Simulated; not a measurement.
## SrN$_{2}$, one cell by several methods

```
CELL_PARAMETERS angstrom
-1.90595 1.90595 3.14130
1.90595 -1.90595 3.14130
1.90595 1.90595 -3.14130
ATOMIC_POSITIONS crystal
Sr 0.00000 0.00000 0.00000
N 0.40240 0.40240 0.00000
N 0.59760 0.59760 0.00000
```

Atoms are numbered in the order listed.

The cell comes from COD entry 1534678, which wasn't checked; take it as a given geometry.

Methods: DFT, PBE, PAW with the program's default frozen-core files, scalar-relativistic; DFT, PBE, all-electron LAPW, scalar-relativistic.

For PAW: a Γ-centred 8×8×10 k mesh, Fermi–Dirac smearing of 0.02 eV, cutoff 420 eV, no spin polarisation; this mesh doesn't keep the crystal's whole symmetry, which leaves small spurious terms. LAPW targets a basis error of 1 meV/atom. The runs share mesh, smearing and spin set-up. Plane-wave (PAW) pressures include the program's estimate of the Pulay term.

Stress and pressure are positive in compression.

Levels count from the Fermi level.

PAW results:

```tsv
quantity	PAW
pressure (GPa)	3.00
stress xx (GPa)	1.46
stress zz (GPa)	6.07
stress xy (GPa)	0.05
force on N2, z (eV/Å)	-1.531
highest filled level at Γ (eV)	-0.968
lowest empty level at Γ (eV)	2.065
highest filled level at P (eV)	-0.969
lowest empty level at P (eV)	5.103
```

(1) What does all-electron LAPW give for the same quantities?

## Answers

(1) 
| quantity | LAPW |
| --- | --- |
| pressure (GPa) | 2.98 |
| stress xx (GPa) | 1.49 |
| stress zz (GPa) | 5.97 |
| stress xy (GPa) | 0.05 |
| force on N2, z (eV/Å) | -1.513 |
| highest filled level at Γ (eV) | -0.969 |
| lowest empty level at Γ (eV) | 2.066 |
| highest filled level at P (eV) | -0.969 |
| lowest empty level at P (eV) | 5.103 |

Cost: of two timed runs behind this (inputs of 3 atoms), the shorter took 28 s of wall time and the longer 3.5 min, on one thread (processor not recorded). The program was a development build.
